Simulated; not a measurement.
# NbW (Cmmm): a series of runs

Runs on NbW. Level: PBEsol. Tasks: relaxation of cell and atoms.

All numbers are computed with an electronic-structure code; they aren't measurements. Logs are shortened: lines on timing, memory, paths and dates and some standing lists are left out, and cuts for length are marked.

### 1 The crystal as given

Symmetry: Cmmm, No. 65, orthorhombic system. Conventional cell: a = 3.235 Å, b = 4.547 Å, c = 4.598 Å, α = 90.00°, β = 90.00°, γ = 90.00°. W (site symmetry mmm) is surrounded by 4 W at 2.79 Å and 4 Nb at 2.81 Å. Nb (site symmetry mmm) is surrounded by 4 Nb at 2.79 Å and 4 W at 2.81 Å.

The cell comes from a database or a generator and needn't be the stable form of this composition.

### 2 Relaxation of cell and atoms, PBEsol, target pressure 10 GPa, at which the enthalpy is minimised

The input, input.yaml:

```yaml
crystal:
  lattice:
    - [1.61742925, -2.2736268592, 0.0]
    - [1.61742925, 2.2736268592, 0.0]
    - [0.0, 0.0, 4.5984946638]
  atoms:
    - { symbol: W, position: [0.5, 0.5, 0.5] }
    - { symbol: Nb, position: [0.0, 0.0, 0.0] }
kpoints:
  mp_grid: { grid: [10, 10, 6] }
scf:
  occupations: { method: fermi_dirac, width: 0.05 }
hamiltonian:
  xc: pbesol
  pseudopotentials: { kind: all_electron, lapw: { basis_error: 0.001 } }
output:
  forces: true
  stress: true
relax:
  f_tol: 0.005
  max_steps: 60
  cell: { p_target: 10 }
```

Potentials or basis: all-electron LAPW, scalar-relativistic.

Launch:

```sh
> dft run input.yaml --threads 1 --pin off --max-ram 3072MiB --backend cpu --events-out ev --progress --plain --runs-dir out
```

The program printed:

```text
Warning: RAYON_NUM_THREADS=1 ignored (pool sized by the plan → 1); use --threads N
The last accepted step is kept in <dir> (removed where the run ends without a failure and the disk answers)
LAPW: plane waves up to 8.811 Å⁻¹, error target 1.0e-3 eV per atom; small_component_spin mean_spin; Nb in spheres of 1.353 Å, 29 of its electrons in bands, Dirac shells []; W in spheres of 1.353 Å, 44 of its electrons in bands, Dirac shells [] (how accurate: hamiltonian.pseudopotentials.lapw.basis_error, Limitations)
Engine: dft, x86_64-unknown-linux-gnu
Pseudopotentials: kind: all_electron
Pseudopotential: W, LAPW, valence charge 44, lapw/all_electron/scalar/gaussian/W, Koelling and Harmon's equation, gaussian nucleus
Pseudopotential: Nb, LAPW, valence charge 29, lapw/all_electron/scalar/gaussian/Nb, Koelling and Harmon's equation, gaussian nucleus
Functional definition: PBEsol
  exchange = pbesol_x
  correlation = pbesol_c
Crystal: 2 atoms, lattice volume = 33.821 Å³
Basis set: ecut = 295.76927162970446 eV, 395 PW (Γ), exchange–correlation at level 2
Bands: 44, of which v1, the nominal top of the filled ones, is band 37 counted from 1 (36 counted from 0)
Symmetry: 8 space group operations
Space group: Cmmm (ITA 65), of the structure as read, at distance tolerance 3.2e-5 Å
k-points: 124 of 600
Non-local potential: W, projectors of the file, none
Non-local potential: Nb, projectors of the file, none
Initial density: superposition of atomic densities (chi_scale 0.1, normalization cell, long waves kept (reshape's long-wave potential 0.00 eV rms))
Initial wavefunctions: plane waves of lowest kinetic energy (no species holds an atomic orbital)
Functional: x = pbesol(κ = 0.804, μ = 0.12345679012345678), c = pbesol(β = 0.046)
iter 1 solved again at ethr=2.56e-3 eV; its pass at ethr=1.00e-1 eV (dr2=1.87e0 eV) is discarded
SCF iter   1: F=—  HF=-542963.875328 eV  |F-HF|=—  |Δ(HF+E_count)|=         —  Δρ=5.51e-2  dr2=1.87e0  ethr=2.56e-3  ⟨swp⟩=2.0  Hψ=32648  notcnv=0
preconditioner: auto → Kerker (q_TF=auto, 3.102 Å⁻¹)  [metal: Δε(μ)=0.011 eV  Ē_g=26.768 eV  σ=0.050 eV  W_gap=0.05  n_scr=22 (ndim 8)  ℏωp=38.8 eV  f_vac=0.000  D(μ)=2.46/eV (n_scr^D=30)]
iter 2 solved again at ethr=2.39e-4 eV; its pass at ethr=2.56e-3 eV (dr2=1.75e-1 eV) is discarded
SCF iter   2: F=—  HF=-542963.047634 eV  |F-HF|=—  |Δ(HF+E_count)|=   8.28e-1  Δρ=2.30e-2  dr2=1.75e-1  ethr=2.39e-4  ⟨swp⟩=2.0  Hψ=27590  notcnv=0
SCF iter   3: F=—  HF=-542962.994422 eV  |F-HF|=—  |Δ(HF+E_count)|=   5.32e-2  Δρ=1.69e-2  dr2=1.34e-1  ethr=2.39e-4  ⟨swp⟩=2.0  Hψ=16803  notcnv=0
SCF iter   4: F=—  HF=-542962.981110 eV  |F-HF|=—  |Δ(HF+E_count)|=         —  Δρ=1.01e-2  dr2=3.55e-2  ethr=1.83e-4  ⟨swp⟩=2.0  Hψ=14249  notcnv=0
the basis was enlarged: its passes take 497.0 KiB over the memory plan, 1 of 1 planned eigensolver slots
SCF iter   5: F=—  HF=-542962.976117 eV  |F-HF|=—  |Δ(HF+E_count)|=   4.99e-3  Δρ=4.84e-3  dr2=1.19e-2  ethr=4.87e-5  ⟨swp⟩=2.0  Hψ=16158  notcnv=0
SCF iter   6: F=—  HF=-542962.974109 eV  |F-HF|=—  |Δ(HF+E_count)|=   2.01e-3  Δρ=1.73e-3  dr2=1.20e-3  ethr=1.63e-5  ⟨swp⟩=2.0  Hψ=15686  notcnv=0
SCF iter   7: F=—  HF=-542962.974173 eV  |F-HF|=—  |Δ(HF+E_count)|=   6.36e-5  Δρ=6.07e-4  dr2=1.79e-4  ethr=1.65e-6  ⟨swp⟩=2.0  Hψ=16207  notcnv=0
SCF iter   8: F=—  HF=-542962.974148 eV  |F-HF|=—  |Δ(HF+E_count)|=   2.43e-5  Δρ=1.88e-4  dr2=6.82e-6  ethr=2.46e-7  ⟨swp⟩=2.0  Hψ=16207  notcnv=0
SCF iter   9: F=—  HF=-542962.974149 eV  |F-HF|=—  |Δ(HF+E_count)|=   6.92e-7  Δρ=2.60e-5  dr2=4.35e-7  ethr=9.35e-9  ⟨swp⟩=2.0  Hψ=16207  notcnv=0
SCF iter  10: F=-542962.974149 eV  HF=-542962.974149 eV  |F-HF|=2.14e-8  |Δ(HF+E_count)|=   5.45e-8  Δρ=8.11e-6  dr2=2.69e-8  ethr=5.96e-10  ⟨swp⟩=2.0  Hψ=16207  notcnv=0
SCF 1 converged in 10 iterations: F = -542962.974149 eV  dr2 = 2.69e-8
relax step   1: F+E_penalty+E_count = -542962.97414899 eV  Δ(F+E_penalty+E_count) = +0.000e0 eV  max|allowed force component| = 1.775e-30 eV/Å  Δτ_max = 0.0000 Å  P = -6.726 GPa  Ω = 33.821 Å³  (10 SCF iters, accepted)
Crystal: 2 atoms, lattice volume = 29.182 Å³
Basis set: ecut = 326.34258034823876 eV, 395 PW (Γ), exchange–correlation at level 2
Initial density: handed on by an earlier stage of this run
Initial wavefunctions: those handed on with the density
iter 1 solved again at ethr=9.08e-6 eV; its pass at ethr=1.00e-1 eV (dr2=6.63e-3 eV) is discarded
SCF iter   1: F=—  HF=-542962.619255 eV  |F-HF|=—  |Δ(HF+E_count)|=         —  Δρ=5.57e-3  dr2=6.64e-3  ethr=9.08e-6  ⟨swp⟩=4.2  Hψ=29053  notcnv=0
preconditioner: auto → Kerker (q_TF=auto, 3.179 Å⁻¹)  [metal: Δε(μ)=0.009 eV  Ē_g=27.955 eV  σ=0.050 eV  W_gap=0.04  n_scr=18 (ndim 8)  ℏωp=41.8 eV  f_vac=0.000  D(μ)=1.75/eV (n_scr^D=22)]
SCF iter   2: F=—  HF=-542962.605184 eV  |F-HF|=—  |Δ(HF+E_count)|=   1.41e-2  Δρ=3.35e-3  dr2=8.06e-3  ethr=9.08e-6  ⟨swp⟩=2.0  Hψ=16216  notcnv=0
SCF iter   3: F=—  HF=-542962.603202 eV  |F-HF|=—  |Δ(HF+E_count)|=   1.98e-3  Δρ=1.45e-3  dr2=9.55e-4  ethr=9.08e-6  ⟨swp⟩=2.0  Hψ=16204  notcnv=0
SCF iter   4: F=—  HF=-542962.602999 eV  |F-HF|=—  |Δ(HF+E_count)|=   2.03e-4  Δρ=1.06e-3  dr2=8.80e-4  ethr=1.31e-6  ⟨swp⟩=2.0  Hψ=16203  notcnv=0
iter 5 solved again at ethr=3.38e-8 eV; its pass at ethr=1.21e-6 eV (dr2=2.47e-5 eV) is discarded
SCF iter   5: F=—  HF=-542962.602926 eV  |F-HF|=—  |Δ(HF+E_count)|=   7.35e-5  Δρ=2.87e-4  dr2=2.47e-5  ethr=3.38e-8  ⟨swp⟩=2.0  Hψ=27230  notcnv=0
SCF iter   6: F=—  HF=-542962.602875 eV  |F-HF|=—  |Δ(HF+E_count)|=   5.02e-5  Δρ=1.31e-4  dr2=4.78e-6  ethr=3.38e-8  ⟨swp⟩=2.0  Hψ=16203  notcnv=0
SCF iter   7: F=—  HF=-542962.602874 eV  |F-HF|=—  |Δ(HF+E_count)|=   1.21e-6  Δρ=7.07e-5  dr2=2.34e-6  ethr=6.55e-9  ⟨swp⟩=2.0  Hψ=16203  notcnv=0
SCF iter   8: F=—  HF=-542962.602874 eV  |F-HF|=—  |Δ(HF+E_count)|=   2.77e-7  Δρ=2.84e-5  dr2=2.41e-7  ethr=3.20e-9  ⟨swp⟩=2.0  Hψ=16203  notcnv=0
SCF iter   9: F=-542962.602874 eV  HF=-542962.602874 eV  |F-HF|=1.51e-9  |Δ(HF+E_count)|=   7.92e-9  Δρ=3.63e-6  dr2=3.32e-9  ethr=3.30e-10  ⟨swp⟩=2.0  Hψ=16203  notcnv=0
SCF 2 converged in 9 iterations: F = -542962.602874 eV  dr2 = 3.32e-9
relax step   2: F+E_penalty+E_count = -542962.60287396 eV  Δ(F+E_penalty+E_count) = +3.713e-1 eV  max|allowed force component| = 9.861e-32 eV/Å  Δτ_max = 0.0000 Å  P = +37.471 GPa  Ω = 29.182 Å³  (9 SCF iters, rejected (line search))
Crystal: 2 atoms, lattice volume = 31.900 Å³
Basis set: ecut = 307.5304266979514 eV, 395 PW (Γ), exchange–correlation at level 2
iter 1 solved again at ethr=3.82e-6 eV; its pass at ethr=1.00e-1 eV (dr2=2.79e-3 eV) is discarded
SCF iter   1: F=—  HF=-542962.977033 eV  |F-HF|=—  |Δ(HF+E_count)|=         —  Δρ=3.27e-3  dr2=2.83e-3  ethr=3.82e-6  ⟨swp⟩=4.4  Hψ=29156  notcnv=0
preconditioner: auto → Kerker (q_TF=auto, 3.132 Å⁻¹)  [metal: Δε(μ)=0.038 eV  Ē_g=27.375 eV  σ=0.050 eV  W_gap=0.18  n_scr=18 (ndim 8)  ℏωp=40.0 eV  f_vac=0.000  D(μ)=1.49/eV (n_scr^D=18)]
SCF iter   2: F=—  HF=-542962.971986 eV  |F-HF|=—  |Δ(HF+E_count)|=   5.05e-3  Δρ=1.97e-3  dr2=3.17e-3  ethr=3.82e-6  ⟨swp⟩=2.0  Hψ=16208  notcnv=0
SCF iter   3: F=—  HF=-542962.971272 eV  |F-HF|=—  |Δ(HF+E_count)|=   7.13e-4  Δρ=8.55e-4  dr2=3.34e-4  ethr=3.82e-6  ⟨swp⟩=2.0  Hψ=16205  notcnv=0
SCF iter   4: F=—  HF=-542962.971205 eV  |F-HF|=—  |Δ(HF+E_count)|=   6.75e-5  Δρ=6.68e-4  dr2=4.03e-4  ethr=4.58e-7  ⟨swp⟩=2.0  Hψ=16205  notcnv=0
iter 5 solved again at ethr=1.77e-8 eV; its pass at ethr=4.58e-7 eV (dr2=1.29e-5 eV) is discarded
SCF iter   5: F=—  HF=-542962.971172 eV  |F-HF|=—  |Δ(HF+E_count)|=   3.31e-5  Δρ=1.94e-4  dr2=1.29e-5  ethr=1.77e-8  ⟨swp⟩=2.0  Hψ=27316  notcnv=0
SCF iter   6: F=—  HF=-542962.971152 eV  |F-HF|=—  |Δ(HF+E_count)|=   1.98e-5  Δρ=8.83e-5  dr2=2.56e-6  ethr=1.77e-8  ⟨swp⟩=2.0  Hψ=16205  notcnv=0
SCF iter   7: F=—  HF=-542962.971152 eV  |F-HF|=—  |Δ(HF+E_count)|=   2.97e-7  Δρ=4.74e-5  dr2=1.22e-6  ethr=3.51e-9  ⟨swp⟩=2.0  Hψ=16205  notcnv=0
SCF iter   8: F=—  HF=-542962.971152 eV  |F-HF|=—  |Δ(HF+E_count)|=   1.28e-7  Δρ=1.92e-5  dr2=1.28e-7  ethr=1.67e-9  ⟨swp⟩=2.0  Hψ=16205  notcnv=0
SCF iter   9: F=-542962.971152 eV  HF=-542962.971152 eV  |F-HF|=5.82e-10  |Δ(HF+E_count)|=   5.47e-9  Δρ=2.36e-6  dr2=1.57e-9  ethr=1.76e-10  ⟨swp⟩=2.0  Hψ=16205  notcnv=0
SCF 3 converged in 9 iterations: F = -542962.971152 eV  dr2 = 1.57e-9
relax step   3: F+E_penalty+E_count = -542962.97115155 eV  Δ(F+E_penalty+E_count) = +2.997e-3 eV  max|allowed force component| = 1.381e-30 eV/Å  Δτ_max = 0.0000 Å  P = +7.943 GPa  Ω = 31.900 Å³  (9 SCF iters, accepted)
Crystal: 2 atoms, lattice volume = 31.674 Å³
Basis set: ecut = 308.99183325776175 eV, 395 PW (Γ), exchange–correlation at level 2
iter 1 solved again at ethr=6.47e-8 eV; its pass at ethr=1.00e-1 eV (dr2=4.73e-5 eV) is discarded
SCF iter   1: F=—  HF=-542962.958823 eV  |F-HF|=—  |Δ(HF+E_count)|=         —  Δρ=3.93e-4  dr2=6.70e-5  ethr=6.47e-8  ⟨swp⟩=4.5  Hψ=29801  notcnv=0
preconditioner: auto → Kerker (q_TF=auto, 3.136 Å⁻¹)  [metal: Δε(μ)=0.007 eV  Ē_g=27.446 eV  σ=0.050 eV  W_gap=0.03  n_scr=18 (ndim 8)  ℏωp=40.1 eV  f_vac=0.000  D(μ)=1.51/eV (n_scr^D=18)]
SCF iter   2: F=—  HF=-542962.958783 eV  |F-HF|=—  |Δ(HF+E_count)|=   4.01e-5  Δρ=2.15e-4  dr2=2.30e-5  ethr=6.47e-8  ⟨swp⟩=2.0  Hψ=16204  notcnv=0
[... 23 lines left out ...]
SCF iter   2: F=—  HF=-542962.958212 eV  |F-HF|=—  |Δ(HF+E_count)|=   4.47e-6  Δρ=1.10e-4  dr2=4.01e-6  ethr=1.65e-8  ⟨swp⟩=2.0  Hψ=16204  notcnv=0
SCF iter   3: F=—  HF=-542962.958211 eV  |F-HF|=—  |Δ(HF+E_count)|=   1.02e-6  Δρ=7.73e-5  dr2=2.85e-6  ethr=5.49e-9  ⟨swp⟩=2.0  Hψ=16204  notcnv=0
iter 4 solved again at ethr=2.46e-10 eV; its pass at ethr=3.90e-9 eV (dr2=1.79e-7 eV) is discarded
SCF iter   4: F=—  HF=-542962.958210 eV  |F-HF|=—  |Δ(HF+E_count)|=   7.07e-7  Δρ=2.28e-5  dr2=1.79e-7  ethr=2.46e-10  ⟨swp⟩=2.0  Hψ=27324  notcnv=0
SCF iter   5: F=—  HF=-542962.958210 eV  |F-HF|=—  |Δ(HF+E_count)|=   2.57e-8  Δρ=6.12e-6  dr2=2.11e-8  ethr=2.45e-10  ⟨swp⟩=2.0  Hψ=16204  notcnv=0
SCF iter   6: F=-542962.958210 eV  HF=-542962.958210 eV  |F-HF|=6.98e-10  |Δ(HF+E_count)|=   4.44e-8  Δρ=1.98e-6  dr2=9.25e-10  ethr=2.89e-11  ⟨swp⟩=2.0  Hψ=16204  notcnv=0
SCF 6 converged in 6 iterations: F = -542962.958210 eV  dr2 = 9.25e-10
relax step   6: F+E_penalty+E_count = -542962.95821026 eV  Δ(F+E_penalty+E_count) = +4.917e-5 eV  max|allowed force component| = 6.163e-32 eV/Å  Δτ_max = 0.0000 Å  P = +10.039 GPa  Ω = 31.664 Å³  (6 SCF iters, accepted)
Crystal: 2 atoms, lattice volume = 31.668 Å³
Basis set: ecut = 309.0277559344984 eV, 395 PW (Γ), exchange–correlation at level 2
iter 1 solved again at ethr=5.46e-10 eV; its pass at ethr=1.00e-1 eV (dr2=3.98e-7 eV) is discarded
SCF iter   1: F=—  HF=-542962.958468 eV  |F-HF|=—  |Δ(HF+E_count)|=         —  Δρ=3.40e-5  dr2=6.03e-7  ethr=5.46e-10  ⟨swp⟩=4.5  Hψ=29178  notcnv=0
preconditioner: auto → Kerker (q_TF=auto, 3.136 Å⁻¹)  [metal: Δε(μ)=0.012 eV  Ē_g=27.443 eV  σ=0.050 eV  W_gap=0.06  n_scr=18 (ndim 8)  ℏωp=40.1 eV  f_vac=0.000  D(μ)=1.53/eV (n_scr^D=18)]
SCF iter   2: F=—  HF=-542962.958468 eV  |F-HF|=—  |Δ(HF+E_count)|=   1.17e-7  Δρ=1.81e-5  dr2=1.18e-7  ethr=5.46e-10  ⟨swp⟩=2.0  Hψ=16204  notcnv=0
SCF iter   3: F=-542962.958468 eV  HF=-542962.958468 eV  |F-HF|=5.33e-8  |Δ(HF+E_count)|=   3.15e-8  Δρ=1.32e-5  dr2=7.30e-8  ethr=1.61e-10  ⟨swp⟩=2.0  Hψ=16204  notcnv=0
SCF 7 converged in 3 iterations: F = -542962.958468 eV  dr2 = 7.30e-8
relax step   7: F+E_penalty+E_count = -542962.95846827 eV  Δ(F+E_penalty+E_count) = -2.580e-4 eV  max|allowed force component| = 4.930e-32 eV/Å  Δτ_max = 0.0000 Å  P = +10.001 GPa  Ω = 31.668 Å³  (3 SCF iters, accepted)
iter 1 solved again at ethr=1.12e-10 eV; its pass at ethr=1.00e-1 eV (dr2=8.19e-8 eV) is discarded
SCF iter   1: F=—  HF=-542962.958468 eV  |F-HF|=—  |Δ(HF+E_count)|=         —  Δρ=1.30e-5  dr2=7.01e-8  ethr=1.12e-10  ⟨swp⟩=6.2  Hψ=36308  notcnv=0  reapply=23
SCF iter   2: F=-542962.958468 eV  HF=-542962.958469 eV  |F-HF|=1.34e-8  |Δ(HF+E_count)|=   1.75e-8  Δρ=8.14e-6  dr2=2.27e-8  ethr=9.60e-11  ⟨swp⟩=2.0  Hψ=16204  notcnv=0
SCF 8 converged in 2 iterations: F = -542962.958468 eV  dr2 = 2.27e-8
relax step   8: F+E_penalty+E_count = -542962.95846850 eV  Δ(F+E_penalty+E_count) = -2.302e-7 eV  max|allowed force component| = 4.930e-32 eV/Å  Δτ_max = 0.0000 Å  P = +10.001 GPa  Ω = 31.668 Å³  stress off target by 2.89e-3 GPa  SCF on the basis re-selected at this cell (its energy is not comparable with the rows above)  (2 SCF iters)
basis re-selected at this cell: Δ(F+E_penalty+E_count) = -2.302e-7 eV, ΔP = +0.000 GPa vs the last step (what re-selecting the basis moved, after the strain that the cell walked since its last selection, with what the two solves' SCF thresholds leave and, on support functions, any second-order correction that the steps lacked; it is no measure of the basis error at this ecutwfc). This SCF's stress stands 2.89e-3 GPa from its target on what of the cell is left free (relax.cell.stress_tol is 5.00e-2 GPa) and its largest allowed force component is 4.93e-32 eV/Å (relax.f_tol is 5.00e-3 eV/Å): within both
SCF converged after 2 iterations
Free energy (F): -542962.958468 eV
Harris-Foulkes:  -542962.958469 eV  (|F-HF|=1.34e-8)
Internal energy: -542962.946184 eV  (E = F + TS)
E sigma→0 (E₀):  -542962.952326 eV
Entropy (-TS):   -0.012285 eV (-6.142 meV/atom)
Fermi energy:    25.649426 eV
--- Per-component energies (eV) ---
  E_band       = -7988.276498
  E_kinetic    = 599175.598361
  E_xc         = -11888.605405
  E_electrostatic = -1130249.939140  (all electrons and nuclei)
  E_smearing   = -0.012285  (= −TS)
  E_closure    = 0.000000  (closes the sum)
  E_atoms      = -542939.716474  (free atoms, spherical and without spin; not in F)
  Σ components = -542962.958468   (vs F -542962.958468, Δ=0.00e0)
  Basis errors (estimates in eV, not in F): energy 1.9e-4 per atom: plane waves 1.6e-4 (8.3e-5 summed), levels above the bands 3.3e-85, relativity 2.9e-8, radial functions 3.3e-5, core shells 1.1e-6; eigenvalues (radial functions only) 1.3e-6; not estimated: angular momenta, meshes, grids; target (lapw.basis_error) 1.0e-3; muffin-tin radii Nb 1.324 Å, W 1.324 Å
--- Forces (eV/Å), atoms counted from 1 ---
  atom   1  W     -0.00000000     0.00000000     0.00000000
  atom   2  Nb     0.00000000     0.00000000     0.00000000
  max |Σ_I F_I| component: 9.86e-32 eV/Å
--- Stress (GPa, compression-positive) ---
       10.000435       0.000000      -0.000000
        0.000000      10.002893       0.000000
       -0.000000       0.000000       9.998344
  P = ⅓ Tr σ = 10.0006 GPa (100.006 kbar)
--- Relaxed structure (7 steps of the walk, 6 accepted, 1 SCFs on fresh bases) ---
  F+E_penalty+E_count = -542962.95846850 eV   max|allowed force component| = 4.930e-32 eV/Å   (the final SCF, on the basis selected at the relaxed cell)
  cell:  # Å, volume = 31.6682 Å³
    - [1.5806830042494762, -2.230623753780136, 0.0]
    - [1.5806830042494762, 2.230623753780136, 0.0]
    - [0.0, 0.0, 4.490786513951025]
  atoms:
    - { symbol: W, position: [0.5, 0.5, 0.5] }
    - { symbol: Nb, position: [0.0, 0.0, 0.0] }
```

It took 8.2 min on 1 thread of Intel Xeon at 2.50GHz (Skylake/Cascade Lake), shared host; peak memory 0.79 GiB.

Results:

- Free energy: -542962.9585 eV
- Relaxed volume: 15.83 Å³/atom
- Relaxed cell: a = 2.734 Å, b = 2.734 Å, c = 4.491 Å, α = 90.00°, β = 90.00°, γ = 109.36°
- Space group after relaxing (to 0.05 Å): Cmmm (No. 65)
- Energy change on relaxing (the enthalpy is what falls): +7.8 meV/atom
- Ionic steps: 7
- Pressure after relaxing: 10.0 GPa

The path:
```tsv
step	energy change (eV)	largest force (eV/Å)	volume (Å³)
1	0.0000	0.0000	33.82
2	0.0030	0.0000	31.90
3	0.0154	0.0000	31.67
4	0.0159	0.0000	31.67
5	0.0159	0.0000	31.66
6	0.0157	0.0000	31.67
7	0.0157	0.0000	31.67
```

Final structure:
```
W Nb
1.0
     1.58068   -2.23062    0.00000
     1.58068    2.23062    0.00000
     0.00000    0.00000    4.49079
W Nb
1 1
Direct
  0.50000 0.50000 0.50000
  0.00000 0.00000 0.00000
```

Spin-orbit coupling is left out, which matters for the levels of W.

### 3 Relaxation of cell and atoms, PBEsol, target pressure 20 GPa, at which the enthalpy is minimised

Edit input.yaml of step 2 so:

```diff
@@ -21,2 +21,2 @@
   max_steps: 60
-  cell: { p_target: 10 }
+  cell: { p_target: 20 }
```

Potentials or basis: all-electron LAPW, scalar-relativistic.

Launch:

```sh
> dft run input.yaml --threads 1 --pin off --max-ram 3072MiB --backend cpu --events-out ev --progress --plain --runs-dir out
```

It took 8.1 min on 1 thread of Intel Xeon at 2.50GHz (Skylake/Cascade Lake), shared host; peak memory 0.73 GiB.

It converged, with:

```yaml
Free_energy: -542962.8643 eV
Relaxed_volume: 15.33 Å³/atom
Relaxed_cell: a = 2.706 Å, b = 2.706 Å, c = 4.439 Å, α = 90.00°, β = 90.00°, γ = 109.41°
Space_group_after_relaxing_to_0.05_Å: Cmmm (No. 65)
Energy_change_on_relaxing_the_enthalpy_is_what_falls: +54.9 meV/atom
Ionic_steps: 8
Pressure_after_relaxing: 20.0 GPa
```

The path:
```csv
step,energy change (eV),largest force (eV/Å),volume (Å³)
1,0.0000,0.0000,33.82
2,0.3774,0.0000,29.16
3,0.0864,0.0000,30.86
4,0.1071,0.0000,30.68
5,0.1123,0.0000,30.64
6,0.1107,0.0000,30.65
7,0.1099,0.0000,30.65
8,0.1099,0.0000,30.65
```

Final structure:
```
W Nb
1.0
     1.56351   -2.20850    0.00000
     1.56351    2.20850    0.00000
     0.00000    0.00000    4.43873
W Nb
1 1
Direct
  0.50000 0.50000 0.50000
  0.00000 0.00000 0.00000
```

[end of part 1 of 2]
